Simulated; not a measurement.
YSb:

```
CELL_PARAMETERS angstrom
0.00000 3.09500 3.09500
3.09500 0.00000 3.09500
3.09500 3.09500 0.00000
ATOMIC_POSITIONS crystal
Sb 0.00000 0.00000 0.00000
Y 0.50000 0.50000 0.50000
```

| Property | Result |
| --- | --- |
| Program | unnamed code |
| Task | relaxation of cell and atoms |
| Functional | PBEsol |
| Dispersion | D4 |
| Potentials or basis | built-in PAW |
| Cutoff | 420 eV (not typed: the program's choice for these potentials) |
| k mesh | 8 × 8 × 8 |
| Occupations | fermi-dirac, width 0.05 eV |
| Spin | no spin polarisation |

At the start: volume 29.65 Å³/atom.

Problem. Where does the relaxation end?

Solution. It ends after 5 steps and the volume is 28.09 Å³/atom (-5.3 %); space group Fm-3m (No. 225, to 0.05 Å).

Step by step:
| step | energy change (eV) | largest force (eV/Å) | volume (Å³) |
| --- | --- | --- | --- |
| 1 | 0.0000 | 0.0000 | 59.29 |
| 2 | -0.0126 | 0.0000 | 53.83 |
| 3 | -0.0342 | 0.0000 | 56.35 |
| 4 | -0.0343 | 0.0000 | 56.17 |
| 5 | -0.0339 | 0.0000 | 56.17 |

Final structure:
```
Sb Y
1.0
     0.00000    3.03969    3.03969
     3.03969    0.00000    3.03969
     3.03969    3.03969    0.00000
Sb Y
1 1
Direct
  0.00000 0.00000 0.00000
  0.50000 0.50000 0.50000
```

Caveat: the plane-wave basis is chosen anew once the cell has moved, so the energies of steps on either side of that aren't comparable; the PAW data sets come from PBE, with cores solved anew for the run's functional, which leaves a small shift of forces and pressure.

The PBEsol+D4 cell relaxation behind this (2 atoms in its input) took 1.6 s of wall time on 2 threads of AMD EPYC 9R45 (Zen 5), with a peak memory of 0.4 GiB. Launch command: `dft run input.yaml --threads 2 --pin off --max-ram 5632MiB --backend cpu --events-out ev --progress --plain --runs-dir out`. The host was shared, so the time is rough. The program was a development build.
